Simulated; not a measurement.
# Band table of HgO2

```xyz
3
Lattice="2.2351 -2.7296 0.0000 2.2351 2.7296 0.0000 -1.1138 0.0000 3.3383" Properties=species:S:1:pos:R:3 pbc="T T T"
Hg    0.0000    0.0000    0.0000
O     1.8160    0.0000    0.9347
O     1.5405    0.0000    2.4036
```

Atom numbers follow the list: Hg1, O2, O3.

The cell comes from COD entry 1541145, which wasn't checked; take it as a given geometry.

No spin–orbit coupling, which matters for the heavy atoms here.

Theory: DFT, PBE, all-electron LAPW, scalar-relativistic.

Settings: a Γ-centred 9×9×9 k mesh, Fermi–Dirac smearing of 0.01 eV, basis error target 1 meV/atom, no spin polarisation.

Path points, in fractions of the reciprocal vectors: Γ (0.000, 0.000, 0.000), A (0.000, 0.000, 0.500), I2 (-0.498, 0.498, 0.500), I (-0.502, -0.498, 0.500), M2 (-0.500, -0.500, 0.500), Y (-0.500, 0.500, 0.000), L2 (-0.500, 0.000, 0.500). Levels in eV from the valence-band top; bands 23 to 39, counted from the lowest band of the run. The gap is 0.31 eV (so small a gap may close at points that the mesh and path miss).

```
# k(1/Å) point b23 b24 b25 b26 b27 b28 b29 b30 b31 b32 b33 b34 b35 b36 b37 b38 b39
0.000 Γ -22.33 -14.81 -9.52 -7.47 -7.15 -6.59 -6.21 -5.89 -5.65 -4.64 -2.87 0.00 1.42 5.48 9.61 9.88 11.65
0.118 - -22.31 -14.94 -9.36 -7.51 -7.16 -6.58 -6.21 -5.90 -5.54 -4.60 -2.82 -0.05 1.33 5.44 9.21 9.82 11.78
0.235 - -22.24 -15.30 -8.93 -7.65 -7.19 -6.53 -6.23 -5.87 -5.33 -4.49 -2.66 -0.18 1.11 5.28 8.25 9.67 12.13
0.353 - -22.12 -15.78 -8.37 -7.82 -7.22 -6.45 -6.25 -5.75 -5.08 -4.32 -2.40 -0.39 0.80 4.99 7.11 9.51 12.63
0.471 - -21.96 -16.30 -8.11 -7.66 -7.26 -6.37 -6.27 -5.53 -4.82 -4.10 -2.12 -0.65 0.50 4.53 5.98 9.36 13.23
0.588 - -21.79 -16.78 -8.25 -7.30 -7.13 -6.32 -6.30 -5.27 -4.50 -3.85 -1.91 -0.94 0.36 3.87 5.00 9.24 13.90
0.706 - -21.63 -17.18 -8.38 -7.33 -6.69 -6.32 -6.28 -5.05 -4.10 -3.61 -1.87 -1.22 0.49 3.10 4.24 9.16 14.16
0.823 - -21.51 -17.45 -8.46 -7.35 -6.41 -6.33 -6.26 -4.91 -3.76 -3.41 -1.93 -1.45 0.78 2.43 3.70 9.11 14.09
0.941 A -21.46 -17.55 -8.49 -7.35 -6.33 -6.33 -6.24 -4.85 -3.62 -3.33 -1.96 -1.53 0.96 2.14 3.48 9.09 14.06
1.084 - -21.46 -17.54 -8.50 -7.33 -6.35 -6.33 -6.25 -4.85 -3.69 -3.39 -1.95 -1.46 1.02 2.26 3.50 9.02 12.99
1.228 - -21.45 -17.51 -8.52 -7.26 -6.40 -6.36 -6.27 -4.86 -3.83 -3.53 -1.93 -1.33 1.21 2.59 3.56 8.79 11.82
1.371 - -21.44 -17.47 -8.55 -7.17 -6.48 -6.40 -6.26 -4.88 -3.96 -3.64 -1.94 -1.30 1.50 3.01 3.65 8.37 10.86
1.514 - -21.42 -17.43 -8.59 -7.12 -6.52 -6.40 -6.24 -4.91 -4.02 -3.67 -1.98 -1.44 1.81 3.42 3.76 7.85 10.17
1.657 - -21.40 -17.39 -8.63 -7.19 -6.45 -6.34 -6.21 -4.95 -4.00 -3.61 -2.03 -1.74 2.04 3.68 3.84 7.46 9.86
1.800 - -21.38 -17.36 -8.68 -7.32 -6.31 -6.25 -6.16 -5.02 -3.87 -3.51 -2.17 -2.08 2.17 3.77 3.84 7.31 9.93
1.944 - -21.37 -17.34 -8.71 -7.43 -6.22 -6.17 -6.07 -5.08 -3.62 -3.41 -2.67 -2.12 2.23 3.75 3.80 7.32 10.28
2.087 I2 -21.37 -17.34 -8.72 -7.47 -6.21 -6.12 -6.02 -5.11 -3.37 -3.33 -3.06 -2.14 2.24 3.73 3.77 7.34 10.62
2.321 - -21.41 -17.28 -8.58 -7.37 -6.69 -6.27 -6.04 -4.70 -3.75 -3.54 -2.53 -2.16 2.14 3.48 4.30 7.32 10.44
2.554 - -21.49 -17.13 -8.27 -7.32 -7.10 -6.62 -6.03 -4.47 -4.03 -3.89 -2.52 -1.59 2.09 3.55 4.68 7.14 10.50
2.788 - -21.58 -16.99 -8.32 -7.18 -6.99 -6.69 -6.02 -5.18 -4.22 -3.78 -2.71 -0.88 2.06 3.86 4.62 6.90 10.57
3.022 - -21.61 -16.93 -8.45 -7.20 -6.60 -6.51 -6.02 -5.83 -4.31 -3.74 -2.76 -0.57 2.02 4.21 4.33 6.80 10.51
3.256 - -21.58 -16.99 -8.32 -7.18 -6.99 -6.69 -6.02 -5.18 -4.22 -3.78 -2.71 -0.88 2.06 3.86 4.62 6.90 10.57
3.489 - -21.49 -17.13 -8.27 -7.32 -7.10 -6.62 -6.03 -4.47 -4.03 -3.89 -2.52 -1.59 2.09 3.55 4.68 7.14 10.50
3.723 - -21.41 -17.28 -8.58 -7.37 -6.69 -6.27 -6.04 -4.70 -3.75 -3.54 -2.53 -2.16 2.14 3.48 4.30 7.32 10.44
3.957 I -21.37 -17.34 -8.72 -7.47 -6.21 -6.12 -6.02 -5.11 -3.37 -3.33 -3.06 -2.14 2.24 3.73 3.77 7.34 10.62
3.958 - -21.37 -17.34 -8.72 -7.47 -6.21 -6.12 -6.02 -5.11 -3.37 -3.33 -3.06 -2.14 2.24 3.73 3.77 7.34 10.62
3.958 - -21.37 -17.34 -8.72 -7.47 -6.21 -6.12 -6.02 -5.11 -3.37 -3.33 -3.06 -2.14 2.24 3.73 3.77 7.34 10.62
3.959 - -21.37 -17.34 -8.72 -7.47 -6.21 -6.12 -6.02 -5.11 -3.37 -3.33 -3.06 -2.14 2.24 3.73 3.77 7.34 10.62
3.959 - -21.37 -17.34 -8.72 -7.47 -6.21 -6.12 -6.02 -5.11 -3.37 -3.33 -3.06 -2.14 2.24 3.73 3.77 7.34 10.62
3.960 - -21.37 -17.34 -8.72 -7.47 -6.21 -6.12 -6.02 -5.11 -3.37 -3.33 -3.06 -2.14 2.24 3.73 3.77 7.34 10.62
3.961 - -21.37 -17.34 -8.72 -7.47 -6.21 -6.12 -6.02 -5.11 -3.37 -3.33 -3.06 -2.14 2.24 3.73 3.77 7.34 10.62
3.961 - -21.37 -17.34 -8.72 -7.47 -6.21 -6.12 -6.02 -5.11 -3.37 -3.33 -3.06 -2.14 2.24 3.73 3.77 7.34 10.62
3.962 M2 -21.37 -17.34 -8.72 -7.47 -6.21 -6.12 -6.02 -5.11 -3.37 -3.33 -3.06 -2.14 2.24 3.73 3.77 7.34 10.62
4.147 - -21.41 -17.25 -8.68 -7.44 -6.46 -6.20 -6.07 -4.99 -3.58 -3.43 -2.86 -2.18 2.44 3.71 4.17 7.31 10.54
4.333 - -21.52 -17.00 -8.60 -7.37 -6.86 -6.37 -6.21 -4.90 -4.13 -3.53 -2.38 -2.34 2.91 3.73 5.13 7.23 10.47
4.518 - -21.68 -16.63 -8.64 -7.30 -7.02 -6.51 -6.40 -5.10 -4.66 -3.68 -2.53 -1.79 3.16 3.84 6.44 7.21 10.69
4.703 - -21.86 -16.17 -8.82 -7.25 -6.98 -6.54 -6.50 -5.64 -5.01 -3.88 -2.57 -1.20 2.66 4.37 7.35 7.76 11.34
4.889 - -22.04 -15.69 -9.03 -7.23 -7.02 -6.47 -6.46 -6.16 -5.25 -4.12 -2.52 -0.69 1.99 4.88 7.74 8.78 12.31
5.074 - -22.20 -15.25 -9.25 -7.20 -7.05 -6.82 -6.34 -6.07 -5.43 -4.37 -2.56 -0.31 1.52 5.24 8.40 9.35 12.85
5.259 - -22.30 -14.93 -9.44 -7.34 -7.17 -6.71 -6.24 -5.95 -5.57 -4.56 -2.75 -0.08 1.40 5.43 9.27 9.57 12.31
5.445 Γ -22.33 -14.81 -9.52 -7.47 -7.15 -6.59 -6.21 -5.89 -5.65 -4.64 -2.87 0.00 1.42 5.48 9.61 9.88 11.65
5.589 - -22.33 -14.81 -9.51 -7.47 -7.13 -6.61 -6.21 -5.95 -5.65 -4.67 -2.72 -0.03 1.43 5.48 9.37 9.67 11.44
5.732 - -22.31 -14.81 -9.48 -7.50 -7.07 -6.67 -6.23 -6.07 -5.67 -4.70 -2.36 -0.09 1.49 5.48 8.27 9.81 11.02
5.876 - -22.28 -14.81 -9.44 -7.51 -6.98 -6.75 -6.24 -6.19 -5.72 -4.73 -1.99 -0.15 1.62 5.48 7.12 9.83 10.72
6.020 - -22.24 -14.80 -9.41 -7.51 -6.88 -6.81 -6.26 -6.23 -5.79 -4.76 -1.80 -0.19 1.82 5.46 6.20 9.55 10.75
6.164 - -22.21 -14.80 -9.40 -7.48 -6.80 -6.78 -6.30 -6.22 -5.89 -4.80 -1.83 -0.17 2.03 5.43 5.66 9.16 10.87
6.308 - -22.18 -14.80 -9.40 -7.46 -6.70 -6.69 -6.30 -6.20 -5.99 -4.89 -2.02 -0.13 2.16 5.40 5.50 8.83 10.96
6.452 - -22.17 -14.79 -9.40 -7.45 -6.63 -6.56 -6.26 -6.23 -6.04 -5.00 -2.22 -0.08 2.20 5.36 5.55 8.62 10.99
6.596 Y -22.16 -14.79 -9.41 -7.45 -6.60 -6.52 -6.25 -6.22 -6.05 -5.06 -2.30 -0.06 2.21 5.35 5.59 8.54 11.00
6.740 - -22.14 -14.89 -9.33 -7.44 -6.62 -6.52 -6.36 -6.16 -5.90 -5.03 -2.29 -0.12 2.19 5.28 5.63 8.53 10.73
6.883 - -22.09 -15.17 -9.13 -7.39 -6.65 -6.61 -6.44 -5.94 -5.70 -4.93 -2.30 -0.26 2.17 5.07 5.74 8.41 10.21
7.027 - -22.01 -15.55 -8.90 -7.31 -6.76 -6.67 -6.41 -5.67 -5.47 -4.78 -2.37 -0.44 2.21 4.71 5.90 7.95 10.01
7.171 - -21.91 -15.96 -8.70 -7.20 -6.87 -6.67 -6.34 -5.56 -5.05 -4.56 -2.55 -0.58 2.35 4.21 6.08 7.20 10.31
7.315 - -21.81 -16.34 -8.58 -7.13 -6.89 -6.64 -6.27 -5.54 -4.69 -4.17 -2.83 -0.65 2.56 3.68 6.23 6.43 10.93
7.459 - -21.71 -16.65 -8.50 -7.15 -6.77 -6.60 -6.19 -5.60 -4.50 -3.72 -3.04 -0.65 2.56 3.44 5.58 6.52 11.25
7.603 - -21.63 -16.85 -8.46 -7.18 -6.64 -6.55 -6.10 -5.73 -4.37 -3.66 -2.91 -0.60 2.20 3.75 4.88 6.72 10.71
7.746 L2 -21.61 -16.93 -8.45 -7.20 -6.60 -6.51 -6.02 -5.83 -4.31 -3.74 -2.76 -0.57 2.02 4.21 4.33 6.80 10.51
7.890 - -21.64 -16.85 -8.46 -7.20 -6.62 -6.52 -6.07 -5.81 -4.35 -3.68 -2.89 -0.58 2.13 3.53 5.12 6.91 10.62
8.034 - -21.73 -16.65 -8.49 -7.21 -6.69 -6.52 -6.19 -5.80 -4.41 -3.77 -2.98 -0.59 2.11 3.31 5.95 7.21 10.96
8.178 - -21.86 -16.35 -8.56 -7.22 -6.80 -6.50 -6.32 -5.83 -4.50 -4.15 -2.79 -0.59 1.72 3.74 6.72 7.64 11.47
8.322 - -22.01 -15.97 -8.70 -7.25 -6.92 -6.53 -6.37 -5.87 -4.81 -4.38 -2.60 -0.53 1.40 4.32 7.44 8.14 11.80
8.466 - -22.14 -15.56 -8.91 -7.30 -7.04 -6.59 -6.33 -5.90 -5.17 -4.48 -2.57 -0.39 1.27 4.83 8.15 8.69 11.79
8.610 - -22.24 -15.19 -9.18 -7.37 -7.11 -6.61 -6.27 -5.90 -5.44 -4.56 -2.68 -0.20 1.30 5.20 8.83 9.24 11.72
8.753 - -22.31 -14.91 -9.42 -7.44 -7.14 -6.60 -6.22 -5.89 -5.59 -4.62 -2.82 -0.06 1.38 5.41 9.38 9.69 11.68
8.897 Γ -22.33 -14.81 -9.52 -7.47 -7.15 -6.59 -6.21 -5.89 -5.65 -4.64 -2.87 0.00 1.42 5.48 9.61 9.88 11.65
```

Cost: the run behind this (3 atoms in its input) took 2.2 min of wall time on one thread (processor not recorded). The program was a development build.
